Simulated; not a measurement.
A run of the program is set up as follows.

File input.yaml:

```yaml
crystal:
  lattice:
    - [3.44770319, 0.0, 0.0]
    - [0.0, 2.22836484, 2.95699915]
    - [0.0, -2.22836484, 2.95699915]
  atoms:
    - { symbol: Lu, position: [0.0, 0.99823287, 0.99823287] }
    - { symbol: Ni, position: [0.5, 0.38890523, 0.38890523], spin: 1.0 }
    - { symbol: C, position: [0.5, 0.54479085, 0.85307206] }
    - { symbol: C, position: [0.5, 0.85307206, 0.54479085] }
hamiltonian:
  xc: blyp
  pseudopotentials: { kind: paw }
  dispersion: d4
magnetization:
  spin_polarized: true
kpoints:
  mp_grid: { grid: [8, 8, 8] }
scf:
  occupations: { method: fermi_dirac, width: 0.05 }
output:
  forces: true
  stress: true
  write_density: true
  write_potential: true
  elf: true
  volumetric_format: npy
relax:
  f_tol: 0.01
  max_steps: 40
  cell: { stress_tol: 0.05 }
```

Potentials or basis: built-in PAW.

The run is started by

```sh
$ dft run input.yaml --threads 2 --pin off --max-ram 5632MiB --backend cpu --events-out ev --progress --plain --runs-dir out
```

Q: Estimate the net moment.

A: 0.00 μB per cell.

Q: What does it give for the absolute moment?

A: 0.00 μB per cell.

Q: Estimate the relaxed cell.

A: a = 3.454 Å, b = 3.737 Å, c = 3.737 Å, α = 73.67°, β = 90.00°, γ = 90.00°.

Forces in eV/Å, atoms in the order of the input:
```
Lu   0.000  0.000  0.000
Ni   0.000  0.000  0.001
C    0.000  0.002  0.000
C    0.000 -0.002  0.000
```

Caveat: the plane-wave basis is chosen anew once the cell has moved, so the energies of steps on either side of that aren't comparable; the PAW data sets come from PBE, with cores solved anew for the run's functional, which leaves a small shift of forces and pressure; the starting moments weren't kept.

Cost: the BLYP+D4 cell relaxation behind this (4 atoms in its input) took 97 s (wall time) on 2 threads of Intel Xeon 6975P-C (Granite Rapids), with a peak memory of 0.62 GiB. The host was shared, so the time is rough. The program was a development build.
